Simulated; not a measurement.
**AlGaAs2: an axial (c/a) deformation path**

One table from this session's results is given with a row withheld; the runs are named, their logs left out.

Computed with an electronic-structure code (DFT r2SCAN, scalar-relativistic, plane waves, PAW, unless a step's input says otherwise).

1 further run of the same task is left out (set aside as unsound or not needed).

### The system as given

It takes space group R3m (No. 160, trigonal). Conventional cell: a = 4.011 Å, b = 4.011 Å, c = 19.638 Å, α = 90.00°, β = 90.00°, γ = 120.00°. Around Al (site symmetry 3m) lie 4 As at 2.45 to 2.46 Å. Ga (site symmetry 3m) is surrounded by 4 As at 2.46 Å. Around As (site symmetry 3m) lie 1 Al at 2.46 Å and 3 Ga at 2.46 Å. As (site symmetry 3m) has 3 Al at 2.45 Å and 1 Ga at 2.46 Å as nearest neighbours.

Coordinates:

```cif
data_structure
_symmetry_space_group_name_H-M 'R3m:H'
_symmetry_Int_Tables_number 160
_cell_length_a 4.0113
_cell_length_b 4.0113
_cell_length_c 19.6376
_cell_angle_alpha 90.000
_cell_angle_beta 90.000
_cell_angle_gamma 120.000
_cell_volume 273.65
loop_
_atom_site_label
_atom_site_type_symbol
_atom_site_symmetry_multiplicity
_atom_site_Wyckoff_symbol
_atom_site_fract_x
_atom_site_fract_y
_atom_site_fract_z
_atom_site_occupancy
Al1 Al 3 a 0.00000 0.00000 0.00024 1
Ga1 Ga 3 a 0.33333 0.66667 0.16654 1
As1 As 3 a 0.66667 0.33333 0.20849 1
As2 As 3 a 0.33333 0.66667 0.04140 1
```

It goes back to an entry of the Materials Project, which need not be the stable form.

No relaxation comes first: the listed cell is the starting point.

Set-up of the first run:

File input.yaml:

```yaml
crystal:
  lattice:
    - [2.0056614335, 1.1579691685, 6.5458783057]
    - [-2.0056614335, 1.1579691685, 6.5458783057]
    - [0.0, -2.3159383371, 6.5458783057]
  atoms:
    - { symbol: Al, position: [0.99975888, 0.99975888, 0.99975888] }
    - { symbol: Ga, position: [0.50012895, 0.50012895, 0.50012895] }
    - { symbol: As, position: [0.12484424, 0.12484424, 0.12484424] }
    - { symbol: As, position: [0.62526893, 0.62526893, 0.62526893] }
basis:
  ecutwfc: 500
kpoints:
  mp_grid: { grid: [12, 12, 12] }
hamiltonian:
  xc: r2scan
scf:
  occupations: { method: gaussian, width: 0.05 }
output:
  forces: true
  stress: true
  eigenvalues: true
```

Launch:

```bash
> dft run input.yaml --threads 1 --pin off --max-ram 2560MiB --backend cpu --events-out ev --progress --plain --runs-dir out
```

Steps of the session up to this table: Zero of the scan; Point ρ = 0.850; At ρ = 1.200; ρ = 0.920.

One table of the session follows, with a row left open; its other results are not shown here.

```
    ρ  ΔE (meV/atom)  pressure (GPa)  gap on the mesh (eV)
0.850          229.6             3.5                  0.42
0.920              ?               ?                     ?
1.000            0.0             0.1                  1.34
1.200          212.7             3.5                  0.33
```

**Question.** Estimate the row for ρ = 0.920.

Worked estimate for «ΔE (meV/atom)». A straight line through the neighbours (0.850, 229.6) and (1.000, 0.0) gives 229.6 + (0.0 − 229.6) × (0.920 − 0.850) / (1.000 − 0.850) = 122.5; a parabola fitted to 3 rows on both sides gives 80.9.

The run gave: ΔE (meV/atom): 56.6; pressure (GPa): 0.9; gap on the mesh (eV): 0.82. In «ΔE (meV/atom)» the line misses by +65.9 and the parabola by +24.3.

Cost: 4 of the runs behind this (r2SCAN single point; inputs of 4 atoms) needed 3.8 to 5 min of wall time each, on one thread of AMD EPYC (Zen 3). The hosts were shared, so the times are rough. The program was a development build.
